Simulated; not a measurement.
# What a change of settings does to a run on ZrCl

The geometry is COD entry 1530903, unchecked; take it as a test cell.

First run: DFT, PBE, all-electron LAPW, scalar-relativistic.

Command: `dft run input.yaml --threads 1 --pin off --max-ram 3072MiB --backend cpu --events-out ev --progress --plain --runs-dir out` The run took about 110 s on 1 thread of a shared machine.

```yaml
crystal:
  lattice:
    - [1.7049985652, 0.9843813806, 8.88667]
    - [-1.7049985652, 0.9843813806, 8.88667]
    - [0.0, -1.9687627612, 8.88667]
  atoms:
    - { symbol: Zr, position: [0.1276, 0.1276, 0.1276] }
    - { symbol: Zr, position: [0.8724, 0.8724, 0.8724] }
    - { symbol: Cl, position: [0.3708, 0.3708, 0.3708] }
    - { symbol: Cl, position: [0.6292, 0.6292, 0.6292] }
kpoints:
  mp_grid: { grid: [9, 9, 9] }
  band_path:
    path:
      - [0.0, 0.0, 0.0]
      - [0.5, 0.5, 0.5]
      - [0.8251532559, 0.1748467441, 0.5]
      - [0.5, -0.1748467441, 0.1748467441]
      - [0.5, 0.0, 0.0]
      - [0.0, 0.0, 0.0]
      - [0.3374233721, -0.3374233721, 0.0]
      - [0.6625766279, 0.0, 0.3374233721]
      - [0.5, 0.0, 0.5]
    npoints: 14
scf:
  occupations: { method: fermi_dirac, width: 0.02 }
hamiltonian:
  xc: pbe
  pseudopotentials: { kind: all_electron, lapw: { basis_error: 0.0005 } }
output:
  forces: true
  stress: true
  eigenvalues: true
  populations: true
  dos: { projected: true, de: 0.2, e_range: [-14, 8] }
```

Result: converged; pressure 0.25 GPa; largest force 5.471 eV/Å; no gap on the k mesh; 10 SCF iterations.

A second run of a changed input logged this at its end:

```
        6.160426       0.000000       0.000000
        0.000000       6.160426       0.000000
        0.000000       0.000000       1.497311
  P = ⅓ Tr σ = 4.6061 GPa (46.061 kbar)
--- Band table (eV; the first three rows and the last of 85) ---
  k-point 0: bands = ["-300.7408", "-300.7408", "-300.7342", "-300.7342", "-300.7342", "-300.7342", "-235.5757", "-235.5757", "-174.5394", "-174.5394", "-174.4718", "-174.4718", "-174.4718", "-174.4718", "-157.8911", "-157.8911", "-157.8911", "-157.8911", "-157.8911", "-157.8911", "-157.8838", "-157.8838", "-157.8838", "-157.8838", "-38.0254", "-37.7782", "-16.4767", "-15.8791", "-15.8791", "-15.5934", "-15.5934", "-15.5658", "-5.4975", "-3.8879", "5.0465", "7.4022", "7.7511", "8.5491", "8.5491", "9.0670", "9.4324", "9.4324", "11.1800", "11.1800", "11.2753", "11.2753", "13.3009", "13.9600", "13.9600", "15.4742", "15.4742", "15.6498", "16.1966", "17.9496", "20.3922", "21.2229", "21.2229", "21.4696", "21.7778", "21.7778", "23.2909", "24.6449", "24.6449"]
  k-point 1: bands = ["-300.7408", "-300.7408", "-300.7342", "-300.7342", "-300.7342", "-300.7342", "-235.5757", "-235.5757", "-174.5394", "-174.5394", "-174.4718", "-174.4718", "-174.4718", "-174.4718", "-157.8911", "-157.8911", "-157.8911", "-157.8911", "-157.8911", "-157.8911", "-157.8838", "-157.8838", "-157.8838", "-157.8838", "-38.0138", "-37.7796", "-16.4660", "-15.9687", "-15.9014", "-15.6290", "-15.5943", "-15.5380", "-5.4022", "-3.8575", "5.2263", "7.2705", "7.8517", "8.2612", "8.4158", "9.0822", "9.2232", "9.4074", "10.8403", "11.2689", "11.4079", "11.5357", "13.1848", "13.6553", "13.9675", "15.1259", "15.5349", "15.6295", "17.2518", "18.4055", "20.2900", "21.2875", "21.6050", "21.7085", "22.0221", "22.0496", "23.6999", "24.1123", "24.3555"]
  k-point 2: bands = ["-300.7408", "-300.7408", "-300.7342", "-300.7342", "-300.7342", "-300.7342", "-235.5757", "-235.5757", "-174.5394", "-174.5394", "-174.4718", "-174.4718", "-174.4718", "-174.4718", "-157.8911", "-157.8911", "-157.8911", "-157.8911", "-157.8911", "-157.8911", "-157.8838", "-157.8838", "-157.8838", "-157.8838", "-37.9822", "-37.7852", "-16.4473", "-16.1497", "-15.9548", "-15.7021", "-15.5998", "-15.5183", "-5.1376", "-3.7921", "5.6251", "6.5239", "7.7783", "8.1193", "8.3675", "8.7439", "9.2933", "9.3113", "10.3076", "11.4729", "11.4749", "12.2422", "12.8481", "13.1811", "14.1644", "15.1372", "15.6174", "15.9042", "18.5263", "18.7761", "20.3793", "21.0852", "22.0185", "22.3474", "22.6815", "22.7662", "23.2750", "24.0111", "24.3018"]
  k-point 84: bands = ["-300.7408", "-300.7408", "-300.7342", "-300.7342", "-300.7342", "-300.7342", "-235.5757", "-235.5757", "-174.5394", "-174.5394", "-174.4718", "-174.4718", "-174.4718", "-174.4718", "-157.8911", "-157.8911", "-157.8911", "-157.8911", "-157.8911", "-157.8911", "-157.8838", "-157.8838", "-157.8838", "-157.8838", "-38.0138", "-37.7796", "-16.4659", "-15.9687", "-15.9014", "-15.6289", "-15.5943", "-15.5381", "-5.3971", "-3.8664", "5.5610", "6.3950", "8.1113", "8.4228", "8.5558", "9.0490", "9.3838", "9.4637", "10.8170", "11.2128", "11.3008", "11.5454", "13.1621", "13.6322", "13.9480", "15.0836", "15.4872", "15.5201", "17.5499", "18.8162", "19.9469", "20.9441", "21.4605", "21.7025", "22.4175", "22.6890", "23.0408", "23.8607", "23.8934"]
--- Löwdin populations: 4 sites ---
  site symbol       q [e]
     0     Zr     39.6736
     1     Zr     39.6736
     2     Cl     17.2112
     3     Cl     17.2112
  spilling = 0.002022 (of n_electrons = 114.000000)
```

Problem. What was wrong with the input?

Solution. A smearing of electronvolts, by this change (others could give a like log):
```diff
@@ -24,5 +24,6 @@
     npoints: 14
 scf:
-  occupations: { method: fermi_dirac, width: 0.02 }
+  occupations: { method: gaussian, width: 2.0 }
+  max_iter: 75
 hamiltonian:
   xc: pbe
@@ -33,4 +34,3 @@
   eigenvalues: true
   populations: true
-  dos: { projected: true, de: 0.2, e_range: [-14, 8] }
```
